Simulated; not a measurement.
## Zr under compression and expansion

```cif
data_structure
_symmetry_space_group_name_H-M 'Im-3m'
_symmetry_Int_Tables_number 229
_cell_length_a 3.5817
_cell_length_b 3.5817
_cell_length_c 3.5817
_cell_angle_alpha 90.000
_cell_angle_beta 90.000
_cell_angle_gamma 90.000
_cell_volume 45.95
loop_
_atom_site_label
_atom_site_type_symbol
_atom_site_symmetry_multiplicity
_atom_site_Wyckoff_symbol
_atom_site_fract_x
_atom_site_fract_y
_atom_site_fract_z
_atom_site_occupancy
Zr1 Zr 2 a 0.00000 0.00000 0.00000 1
```

The runs use the primitive cell with vectors (-1.791, 1.791, 1.791), (1.791, -1.791, 1.791), (1.791, 1.791, -1.791) Å, to which the k mesh refers.

It takes space group Im-3m (No. 229, cubic). The conventional cell has a = 3.582 Å, b = 3.582 Å, c = 3.582 Å, α = 90.00°, β = 90.00°, γ = 90.00°. Zr (site symmetry m-3m) is surrounded by 8 Zr at 3.10 Å.

The cell is the one relaxed in the Materials Project (mp-41), not relaxed further here; entries there can be hypothetical.

Methods: DFT, r2SCAN, all-electron LAPW, scalar-relativistic; DFT, r2SCAN, PAW with the program's default frozen-core files, scalar-relativistic.

For LAPW: a Γ-centred 13×13×13 k mesh, Fermi–Dirac smearing of 0.05 eV, basis error target 0.25 meV/atom, no spin polarisation. PAW takes a cutoff of 500 eV at this cell (files made with PBE, cores remade for this functional). The runs share mesh, smearing and spin set-up. Plane-wave (PAW) pressures include the program's estimate of the Pulay term.

The cell above is scaled evenly, with fractional coordinates and shape held.

```tsv
V/V(cell)	V (Å³/atom)	P, LAPW (GPa)	P, PAW (GPa)
0.9405	21.607	5.71	5.72
0.9800	22.514	1.69	1.70
1.0000	22.974	-0.11	-0.10
1.0200	23.433	-1.79	-1.78
1.0600	24.352	-4.79	-4.78
```

**Question.** What do Birch–Murnaghan fits to the pressures give?

**Answer.** LAPW: V0 = 22.94 Å³/atom, B0 = 87 GPa, B0′ = 2.8; PAW: V0 = 22.95 Å³/atom, B0 = 87 GPa, B0′ = 2.8.

PAW's V0 lies 0.01 % from the all-electron value and its B0 0.0 %. Symmetry fixes shape and coordinates here, so this is the relaxed modulus.

Timing: 10 timed runs behind this took 6 to 17 s of wall time each (median 13 s), on one thread (processor not recorded). The program was a development build.
